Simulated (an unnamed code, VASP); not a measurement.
**Ag in VASP and in the unnamed code**

INCAR

```
ALGO     = Fast           # electronic algorithm
EDIFF    = 1E-7           # SCF threshold, eV
EDIFFG   = -0.02          # ionic threshold
ENCUT    = 600            # plane-wave cutoff, eV
GGA      = RP             # functional
IBRION   = 2              # ionic algorithm
ISIF     = 3              # what is computed and relaxed
ISMEAR   = -1             # smearing method
IVDW     = 12             # dispersion correction
LASPH    = True           # aspherical terms in the spheres
LCHARG   = False          # write CHGCAR
LREAL    = False          # projectors in reciprocal space
LWAVE    = False          # write WAVECAR
NELM     = 80             # most SCF steps
NSW      = 40             # ionic steps
PREC     = Accurate       # precision mode
SIGMA    = 0.05           # smearing width, eV
```

File KPOINTS:

```
k-points
0
Gamma
  11 11 11
```

Contents of POSCAR:

```
Ag
1.0
    0.0000000000      2.0427500000      2.0427500000
    2.0427500000      0.0000000000      2.0427500000
    2.0427500000      2.0427500000      0.0000000000
Ag
1
Direct
    0.0000000000      0.0000000000      0.0000000000
```

The input input.yaml:

```yaml
crystal:
  lattice:
    - [0.0, 2.04275, 2.04275]
    - [2.04275, 0.0, 2.04275]
    - [2.04275, 2.04275, 0.0]
  atoms:
    - { symbol: Ag, position: [0.0, 0.0, 0.0] }
hamiltonian:
  xc: rpbe
  pseudopotentials: { kind: paw }
  dispersion: d3bj
kpoints:
  mp_grid: { grid: [11, 11, 11] }
scf:
  occupations: { method: fermi_dirac, width: 0.05 }
output:
  forces: true
  stress: true
relax:
  f_tol: 0.01
  max_steps: 40
  cell: { stress_tol: 0.05 }
```

Alike in both runs: task relaxation of cell and atoms; functional RPBE; dispersion D3(BJ); k mesh 11 × 11 × 11; occupations fermi-dirac, width 0.05 eV; no spin polarisation.

|  | VASP | unnamed code |
| --- | --- | --- |
| version | VASP 6.6.1 | unnamed code |
| potentials or method | VASP PAW PBE potentials, release 64 (Ag) | unnamed-code PAW |
| plane-wave cutoff (eV) | 600 | 420 |
| valence electrons in the cell | 11 | 19 |

VASP gave:

```
relaxed volume (Å³/atom)                                     : 14.18
relaxed cell length with the largest relative difference (Å) : 2.717
energy change over the relaxation (meV/atom)                 : -286
```

Question: Which values does the unnamed code return?

Answer: Relaxed volume (Å³/atom): 14.20; relaxed cell length with the largest relative difference (Å): 2.718; energy change over the relaxation (meV/atom): -281.

The two sets of potentials don't hold the same shells in valence.

Caveats: the volume moved by over 15 %; the volume moved by -17 % from the deposited cell, more than functionals usually miss; the PAW data sets were made with another functional, which shifts forces and pressure a little (VASP); pairwise dispersion overbinds metals, which lowers pressure and volume (VASP); the plane-wave basis is chosen anew once the cell has moved, so the energies of steps on either side of that aren't comparable (unnamed code); the PAW data sets come from PBE, with cores solved anew for the run's functional, which leaves a small shift of forces and pressure (unnamed code).

Cost of the runs:

- unnamed code: 1.7 s of wall time on 2 threads of an Arm Neoverse V2, started by `dft run input.yaml --threads 2 --pin off --max-ram 5632MiB --backend cpu --events-out ev --progress --plain --runs-dir out`.

Each time is that of a single run on a host shared with other jobs, which can slow it. The unnamed code's time covers its whole relaxation, of 5 steps. The unnamed code was a development build. These times show the scale of the cost.
